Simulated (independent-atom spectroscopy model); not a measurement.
## Photoelectron survey of ThN

Material: ThN, density 11.963 g/cm³ (from a cell in the Crystallography Open Database). Simulated without chemical shifts from Dirac-Slater cross sections, dipole angular factors and TPP-2M paths; analyser transmission is flat. The TPP-2M gap parameter is set to 0, which shortens the paths if the solid is an insulator. At this photon energy non-dipole terms are ignored and TPP-2M is extrapolated. Listed are full shells bound by more than 14 eV, with kinetic energy above 150 eV and area above 1 % of the strongest (a doublet is listed only if both partners pass the cuts on binding and kinetic energy, and then whole if its stronger partner passes 1 %); Auger lines and the 2s levels of N, O and F are left out, and shallow levels are bands in real solids.

Input settings:

```yaml
task: "xps"
elements: ["Th", "N"]
counts: [1, 1]
density: 11.963   # g/cm^3
photon_energy: 5414.7   # eV
source_analyser_angle: 60   # deg
valence_electrons: 9
tpp_gap_parameter: 0.0   # eV
```

Conditions: photon energy 5414.7 eV, 60° between source and analyser.

```tsv
binding energy (eV)	assignment	relative intensity
16.6	Th 6p3/2	1.3
24.5	Th 6p1/2	0.71
85.4	Th 5d5/2	7.1
92.5	Th 5d3/2	5.4
182.0	Th 5p3/2	7.6
229.0	Th 5p1/2	3.7
290.0	Th 5s	3.2
333.1	Th 4f7/2	11.1
342.4	Th 4f5/2	9.1
401.6	N 1s	1.4
675.2	Th 4d5/2	35.8
712.1	Th 4d3/2	26.7
966.4	Th 4p3/2	28.6
1168.0	Th 4p1/2	13.0
1330.0	Th 4s	9.8
3332.0	Th 3d5/2	100.0
3491.0	Th 3d3/2	69.8
4046.0	Th 3p3/2	41.8
4830.0	Th 3p1/2	9.0
5182.0	Th 3s	3.5
```

Q: How do the shares of the listed intensity compare with the atomic fractions?

A: Th: 99.6 % of the intensity, 50.0 % of the atoms; N: 0.4 % of the intensity, 50.0 % of the atoms. Subshell cross sections and mean free paths differ from peak to peak.
